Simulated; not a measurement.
Runs of the program on Ge. Symmetry: Cmcm, No. 63, orthorhombic system. The conventional cell has a = 2.976 Å, b = 5.189 Å, c = 4.728 Å, α = 90.00°, β = 90.00°, γ = 90.00°. Ge (site symmetry m2m) has 12 Ge at 2.92 to 2.99 Å as nearest neighbours. This isn't the form of Ge at room conditions, which is diamond.

```csv
task,level,potentials or basis,cell,cutoff (eV),gap on the mesh (eV),pressure (GPa),V0 of scaled cells (Å³/atom),relaxed volume (Å³/atom),B0 (GPa)
relaxation of cell and atoms,BLYP,built-in PAW,relaxed,420,none,0.0,-,21.46,-
relaxation of cell and atoms,PBEsol,built-in PAW,relaxed,420,none,0.0,-,18.36,-
equation of state,PBEsol,JTH PAW,as given,1080,-,-,18.45,-,77
relaxation of cell and atoms,LDA,built-in PAW,relaxed,420,none,0.0,-,(a),-
equation of state,PBEsol,built-in PAW earlier set,as given,820,-,-,18.38,-,77
relaxation of cell and atoms,RPBE,built-in PAW,relaxed,420,none,0.0,-,19.76,-
relaxation of cell and atoms,revPBE,built-in PAW,relaxed,420,none,0.0,-,(b),-
equation of state,PBEsol,PseudoDojo standard,as given,1061,-,-,18.39,-,77
relaxation of cell and atoms,r2SCAN,built-in PAW,relaxed,500,none,0.0,-,18.65,-
equation of state,PBEsol,built-in PAW,as given,420,-,-,18.37,-,77
equation of state,PBEsol,PseudoDojo stringent,as given,1687,-,-,18.41,-,76
```

Alike in all rows: no spin polarisation; k mesh 10 × 10 × 6; smearing fermi-dirac 0.05 eV.

Q: Estimate the missing entries.

A: (a) 17.92; (b) 19.63.

Caveats: the plane-wave basis is chosen anew once the cell has moved, so the energies of steps on either side of that aren't comparable (some runs); the PAW data sets come from PBE, with cores solved anew for the run's functional, which leaves a small shift of forces and pressure (some runs); the cell was scaled at fixed shape and fractional positions, which overstates the stiffness of a crystal with free parameters, most of all of layers and chains (some runs); the volume moved by over 15 % (some runs).

A k mesh can miss the band edges, and the runs leave out spin-orbit coupling on Ge.

A gap of «none» marks a metal or a gap under the smearing width.

Runs at the PBE level aren't shown here.

Wall times with 2 atoms in the input: RPBE cell relaxation, 7.7 s; revPBE cell relaxation, 13 s; BLYP cell relaxation, 25 s; PBEsol equation of state (5 runs), 10 to 81 s each; LDA cell relaxation, 36 s; PBEsol cell relaxation, 39 s; r2SCAN cell relaxation, 63 s. They ran on 2 threads of Intel Xeon 6975P-C (Granite Rapids). The times give a sense of scale, and aren't a controlled comparison. The hosts were shared, and the program was a development build.
